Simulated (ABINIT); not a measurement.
# MnRh (Pm-3m) in ABINIT: band structure with PBEsol

Aim: the band structure of MnRh with PBEsol.

Program: ABINIT 10.8.3 (patched build). These are calculated values, not measurements. Logs are shortened: lines on timing, memory, paths and dates and some standing lists are left out, and cuts for length are marked. The log counts tension as positive stress, the text compression.

### 1 The crystal as given

The structure is cubic, space group Pm-3m (No. 221). Conventional cell: a = 3.044 Å, b = 3.044 Å, c = 3.044 Å, α = 90.00°, β = 90.00°, γ = 90.00°. Rh (site symmetry m-3m) has 8 Mn at 2.64 Å as nearest neighbours. Around Mn (site symmetry m-3m) lie 8 Rh at 2.64 Å.

### 2 Band structure, PBEsol, collinear spin, ferromagnetic start

Contents of run.abi:

```
# Datasets: ground state, then fixed potential
ndtset 2

# Pseudopotentials
pp_dirpath "./"
pseudos "Rh.GGA_PBE-JTH.xml, Mn.GGA_PBE-JTH.xml"

# Structure
acell 3*1.0 Angstrom
rprim
     3.0440000000     0.0000000000     0.0000000000
     0.0000000000     3.0440000000     0.0000000000
     0.0000000000     0.0000000000     3.0440000000
ntypat 2
znucl 45 25
natom 2
typat 1 2
xred
     0.5000000000     0.5000000000     0.5000000000
     0.0000000000     0.0000000000     0.0000000000

# Plane-wave basis
ecut 707.496042 eV
pawecutdg 48.0
pawxcdev 0

# Exchange and correlation
ixc -116133

# Bands and occupations
occopt 3
tsmear 0.00183747

# Spin
nsppol 2
spinat
     0.0000000000     0.0000000000     0.6000000000
     0.0000000000     0.0000000000     4.0000000000

# SCF cycle
nstep 100

# Output
iomode 3
prtwf 0
prteig 0
prtebands 0
prtden1 1

# Dataset 1
kptopt1 1
ngkpt1 9 9 9
nshiftk1 1
shiftk1 0.0 0.0 0.0
nband1 22
tolvrs1 1.0e-9

# Dataset 2: bands along G-X-M-G-R-X
iscf2 -2
getden2 1
nband2 28
nbdbuf2 4
tolwfr2 1.0e-11
kptopt2 -5
ndivsm2 6
prteig2 1
kptbounds2
     0.0000000000     0.0000000000     0.0000000000
     0.0000000000     0.5000000000     0.0000000000
     0.5000000000     0.5000000000     0.0000000000
     0.0000000000     0.0000000000     0.0000000000
     0.5000000000     0.5000000000     0.5000000000
     0.0000000000     0.5000000000     0.0000000000
```

Potentials or basis: JTH PAW PBE v2.0.

Command:

```
> abinit run.abi > log 2>&1
```

run.abo:

```text
.Version 10.8.3 of ABINIT
 DATASET    1 : space group Pm -3 m (#221); Bravais cP (primitive cubic)
================================================================================
 Values of the parameters that define the memory need for DATASET  1.
     intxc =       0    ionmov =       0      iscf =      17    lmnmax =      18
     lnmax =       6     mgfft =      30  mpssoang =       3    mqgrid =    3001
     natom =       2  nloc_mem =       2    nspden =       2   nspinor =       1
    nsppol =       2      nsym =      48    n1xccc =       1    ntypat =       2
    occopt =       3   xclevel =       2
       mpw =        1223          nfft =       27000          nkpt =          35
 PAW method is used; the additional fine FFT grid is defined by:
   mgfftf=        36    nfftf =     46656
================================================================================
================================================================================

 DATASET    2 : space group Pm -3 m (#221); Bravais cP (primitive cubic)
================================================================================
 Values of the parameters that define the memory need for DATASET  2.
     intxc =       0    ionmov =       0      iscf =      -2    lmnmax =      18
     lnmax =       6     mgfft =      30  mpssoang =       3    mqgrid =    3001
     natom =       2  nloc_mem =       2    nspden =       2   nspinor =       1
    nsppol =       2      nsym =      48    n1xccc =       1    ntypat =       2
    occopt =       3   xclevel =       2
       mpw =        1231          nfft =       27000          nkpt =          39
 PAW method is used; the additional fine FFT grid is defined by:
   mgfftf=        36    nfftf =     46656
================================================================================
================================================================================

--------------------------------------------------------------------------------
------------- Echo of variables that govern the present computation ------------
--------------------------------------------------------------------------------
 -outvars: echo values of preprocessed input variables --------
            acell      1.8897261259E+00  1.8897261259E+00  1.8897261259E+00 Bohr
              amu      1.02905500E+02  5.49380500E+01
             ecut      2.60000000E+01 Hartree
           getden1          0
           getden2          1
             iscf1         17
             iscf2         -2
              ixc     -116133
           jdtset        1    2
           kptopt1          1
           kptopt2         -5
         kptrlatt        9    0    0      0    9    0      0    0    9
          kptrlen1     5.17709369E+01
          kptrlen2     3.00000000E+01
            natom           2
            nband1         22
            nband2         28
           nbdbuf1          0
           nbdbuf2          4
           ndtset           2
           ndivsm1          0
           ndivsm2          6
            ngfft          30      30      30
          ngfftdg          36      36      36
             nkpt1         35
             nkpt2         39
           nspden           2
           nsppol           2
            nstep         100
             nsym          48
           ntypat           2
           occopt           3
        pawecutdg      4.80000000E+01 Hartree
         pawxcdev           0
        prtebands           0
           prteig1          0
           prteig2          1
            prtwf           0
            rprim      3.0440000000E+00  0.0000000000E+00  0.0000000000E+00
                       0.0000000000E+00  3.0440000000E+00  0.0000000000E+00
                       0.0000000000E+00  0.0000000000E+00  3.0440000000E+00
[... 1097 lines left out ...]
pressure_GPa: null
xred      :
- [  5.0000E-01,   5.0000E-01,   5.0000E-01, Rh]
- [  0.0000E+00,   0.0000E+00,   0.0000E+00, Mn]
cartesian_forces: null
force_length_stats: {min: null, max: null, mean: null, }
...

 Integrated electronic and magnetization densities in atomic spheres:
 ------------------------------------------------------------------------------------------------------------
 Radius=ratsph(iatom), smearing ratsm=  0.0000. Diff(up-dn)=approximate z local magnetic moment.
    Atom    Radius    up_density   dn_density  Total(up+dn)  Diff(up-dn)
    1 Rh   2.21251     7.681457     7.174376     14.855833     0.507081
    2 Mn   2.11192     8.261951     4.865156     13.127106     3.396795
 ------------------------------------------------------------------------------------------------------------
  Sum:                15.943408    12.039532     27.982940     3.903875
 Total magnetization (from the atomic spheres):                3.903875
 Total magnetization (exact up - dn):                          4.076938

================================================================================

 ----iterations are completed or convergence reached----

 Mean square residual over all n,k,spin=   54.104E-13; max=  99.898E-13
 reduced coordinates (array xred) for    2 atoms
       0.500000000000      0.500000000000      0.500000000000
       0.000000000000      0.000000000000      0.000000000000

 cartesian coordinates (angstrom) at end:
    1      1.52200000000000     1.52200000000000     1.52200000000000
    2      0.00000000000000     0.00000000000000     0.00000000000000
 length scales=  1.889726125908  1.889726125908  1.889726125908 bohr
              =  1.000000000000  1.000000000000  1.000000000000 angstroms
 Eigenvalues (hartree) for nkpt=  39  k points, SPIN UP:
 kpt#   1, nband= 28, wtk=  1.00000, kpt=  0.0000  0.0000  0.0000 (reduced coord)
  -2.53991   -2.45819   -1.39445   -1.39445   -1.39445   -1.27719   -1.27719   -1.27719
   0.13248    0.23116    0.23116    0.32674    0.32674    0.32674    0.38370    0.38370
   0.43391    0.43391    0.43391    0.73516    0.73516    0.73516    0.99960    0.99960
   1.07507    1.14420    1.14420    1.14420
 kpt#   2, nband= 28, wtk=  1.00000, kpt=  0.0000  0.0833  0.0000 (reduced coord)
  -2.53990   -2.45818   -1.39454   -1.39442   -1.39442   -1.27748   -1.27719   -1.27719
   0.13742    0.23342    0.23406    0.32669    0.32669    0.32832    0.38084    0.38482
   0.42795    0.42795    0.43195    0.70951    0.74656    0.74656    0.99497    1.01058
   1.09407    1.14069    1.14831    1.14831
 kpt#   3, nband= 28, wtk=  1.00000, kpt=  0.0000  0.1667  0.0000 (reduced coord)
  -2.53986   -2.45814   -1.39480   -1.39434   -1.39434   -1.27828   -1.27720   -1.27720
   0.15181    0.24011    0.24210    0.32682    0.32682    0.33300    0.37252    0.38803
   0.41275    0.41275    0.42626    0.65279    0.77792    0.77792    0.98288    1.01708
   1.13348    1.15653    1.15653    1.15830
 kpt#   4, nband= 28, wtk=  1.00000, kpt=  0.0000  0.2500  0.0000 (reduced coord)
  -2.53982   -2.45810   -1.39515   -1.39424   -1.39424   -1.27937   -1.27721   -1.27721
[... 163 lines left out ...]
 kpt#  37, nband= 28, wtk=  1.00000, kpt=  0.1250  0.5000  0.1250 (reduced coord)
  -2.53968   -2.45793   -1.39593   -1.39440   -1.39427   -1.28125   -1.27775   -1.27759
   0.25601    0.25918    0.29308    0.29748    0.32488    0.32724    0.35849    0.35950
   0.39132    0.41010    0.43823    0.46827    0.87816    0.89334    0.90505    0.92953
   1.10091    1.10566    1.16017    1.17230
 kpt#  38, nband= 28, wtk=  1.00000, kpt=  0.0625  0.5000  0.0625 (reduced coord)
  -2.53971   -2.45798   -1.39587   -1.39414   -1.39410   -1.28146   -1.27737   -1.27732
   0.24850    0.26320    0.29399    0.30634    0.33528    0.33830    0.34932    0.34974
   0.38036    0.39655    0.41904    0.46119    0.91707    0.94656    0.96157    0.97056
   1.04957    1.07015    1.10695    1.13147
 kpt#  39, nband= 28, wtk=  1.00000, kpt=  0.0000  0.5000  0.0000 (reduced coord)
  -2.53972   -2.45800   -1.39584   -1.39404   -1.39404   -1.28154   -1.27723   -1.27723
   0.24575    0.26479    0.29463    0.31106    0.34408    0.34408    0.34639    0.34639
   0.36765    0.38745    0.41523    0.45999    0.94169    0.98812    0.98812    1.01775
   1.01931    1.01931    1.05791    1.11943
 Eigenvalues (hartree) for nkpt=  39  k points, SPIN DOWN:
 kpt#   1, nband= 28, wtk=  1.00000, kpt=  0.0000  0.0000  0.0000 (reduced coord)
  -2.44300   -2.40080   -1.26661   -1.26661   -1.26661   -1.25307   -1.25307   -1.25307
   0.14982    0.26918    0.26918    0.37092    0.37092    0.37092    0.48295    0.48295
   0.51800    0.51800    0.51800    0.75602    0.75602    0.75602    1.04312    1.04312
   1.11589    1.15036    1.15036    1.15036
 kpt#   2, nband= 28, wtk=  1.00000, kpt=  0.0000  0.0833  0.0000 (reduced coord)
  -2.44298   -2.40081   -1.26662   -1.26638   -1.26638   -1.25347   -1.25327   -1.25327
   0.15478    0.27128    0.27210    0.36975    0.36975    0.37227    0.47970    0.48406
   0.51177    0.51177    0.51615    0.73311    0.76876    0.76876    1.03884    1.05163
   1.13423    1.14718    1.15516    1.15516
 kpt#   3, nband= 28, wtk=  1.00000, kpt=  0.0000  0.1667  0.0000 (reduced coord)
  -2.44290   -2.40081   -1.26663   -1.26573   -1.26573   -1.25460   -1.25386   -1.25386
   0.16922    0.27736    0.28017    0.36655    0.36655    0.37614    0.47048    0.48696
   0.49694    0.49694    0.51091    0.68144    0.80295    0.80295    1.02771    1.05440
   1.14075    1.16617    1.16617    1.19625
 kpt#   4, nband= 28, wtk=  1.00000, kpt=  0.0000  0.2500  0.0000 (reduced coord)
  -2.44279   -2.40082   -1.26656   -1.26470   -1.26470   -1.25621   -1.25479   -1.25479
[... 164 lines left out ...]
  -2.44250   -2.40079   -1.26781   -1.26560   -1.26198   -1.25811   -1.25630   -1.25597
   0.27527    0.28893    0.31763    0.33453    0.36502    0.37633    0.44796    0.45786
   0.46446    0.49893    0.50693    0.53848    0.92217    0.92360    0.93711    0.95575
   1.12880    1.13934    1.17191    1.19152
 kpt#  38, nband= 28, wtk=  1.00000, kpt=  0.0625  0.5000  0.0625 (reduced coord)
  -2.44256   -2.40082   -1.26650   -1.26337   -1.26159   -1.25820   -1.25791   -1.25720
   0.26336    0.29963    0.31303    0.34754    0.36137    0.38553    0.43092    0.45508
   0.46131    0.48562    0.48894    0.53518    0.96444    0.97535    0.99101    0.99779
   1.08610    1.09844    1.13077    1.14201
 kpt#  39, nband= 28, wtk=  1.00000, kpt=  0.0000  0.5000  0.0000 (reduced coord)
  -2.44258   -2.40083   -1.26584   -1.26145   -1.26145   -1.26000   -1.25784   -1.25784
   0.25929    0.30570    0.31153    0.35371    0.35371    0.39640    0.42330    0.45398
   0.45398    0.48082    0.48508    0.53465    0.99110    1.01671    1.01671    1.03876
   1.05544    1.05544    1.08299    1.12860

== END DATASET(S) ==============================================================
================================================================================

 -outvars: echo values of variables after computation  --------
            acell      1.8897261259E+00  1.8897261259E+00  1.8897261259E+00 Bohr
           etotal1    -2.1615610472E+02
            fcart1    -0.0000000000E+00 -0.0000000000E+00 -0.0000000000E+00
                      -0.0000000000E+00 -0.0000000000E+00 -0.0000000000E+00
            rprim      3.0440000000E+00  0.0000000000E+00  0.0000000000E+00
                       0.0000000000E+00  3.0440000000E+00  0.0000000000E+00
                       0.0000000000E+00  0.0000000000E+00  3.0440000000E+00
           strten1     3.3055947483E-04  3.3055947483E-04  3.3055947483E-04
                       0.0000000000E+00  0.0000000000E+00  0.0000000000E+00
           xangst      1.5220000000E+00  1.5220000000E+00  1.5220000000E+00
                       0.0000000000E+00  0.0000000000E+00  0.0000000000E+00
             xred      5.0000000000E-01  5.0000000000E-01  5.0000000000E-01
                       0.0000000000E+00  0.0000000000E+00  0.0000000000E+00
 Calculation completed.
```

Wall time 2.9 min (1 thread of Intel Xeon Platinum 8488C (Sapphire Rapids), shared host); peak memory 0.17 GiB.

Results:

| Property | Result |
| --- | --- |
| Free energy | -5881.9073 eV |
| Pressure | -9.7 GPa |
| Band gap on the k mesh | none (metal or under the smearing width) |
| Net moment | 4.08 μB per cell |
| Site moments | Rh +0.51; Mn +3.40 μB |
| Valence electrons inside the program's atomic spheres | Rh 14.86; Mn 13.13 |

Levels at the corners of the path, in eV from the Fermi level:
Spin up:
| point | band 15 | band 16 | band 17 | band 18 | band 19 | band 20 | band 21 | band 22 |
| --- | --- | --- | --- | --- | --- | --- | --- | --- |
| Γ | -1.08 | -1.08 | 0.28 | 0.28 | 0.28 | 8.48 | 8.48 | 8.48 |
| X | -2.10 | -2.10 | -1.52 | -0.98 | -0.22 | 0.99 | 14.10 | 15.36 |
| M | -0.92 | -0.29 | 0.45 | 0.45 | 0.56 | 0.56 | 7.01 | 7.77 |
| Γ | -1.08 | -1.08 | 0.28 | 0.28 | 0.28 | 8.48 | 8.48 | 8.48 |
| R | -1.16 | -1.16 | -0.23 | -0.23 | 7.64 | 7.90 | 7.90 | 7.90 |
| X | -2.10 | -2.10 | -1.52 | -0.98 | -0.22 | 0.99 | 14.10 | 15.36 |
Spin down:
| point | band 11 | band 12 | band 13 | band 14 | band 15 | band 16 | band 17 | band 18 |
| --- | --- | --- | --- | --- | --- | --- | --- | --- |
| Γ | -4.20 | -1.43 | -1.43 | -1.43 | 1.62 | 1.62 | 2.57 | 2.57 |
| X | -3.05 | -1.90 | -1.90 | -0.74 | 0.00 | 0.83 | 0.83 | 1.56 |
| M | -2.71 | -2.71 | 0.33 | 0.88 | 0.89 | 0.89 | 1.85 | 2.58 |
| Γ | -4.20 | -1.43 | -1.43 | -1.43 | 1.62 | 1.62 | 2.57 | 2.57 |
| R | -3.67 | -0.80 | -0.80 | -0.80 | 0.39 | 0.39 | 2.62 | 2.62 |
| X | -3.05 | -1.90 | -1.90 | -0.74 | 0.00 | 0.83 | 0.83 | 1.56 |

Caveat: small starting moments can end in a higher magnetic state in this program; the PAW data sets were made with another functional, which shifts forces and pressure a little.
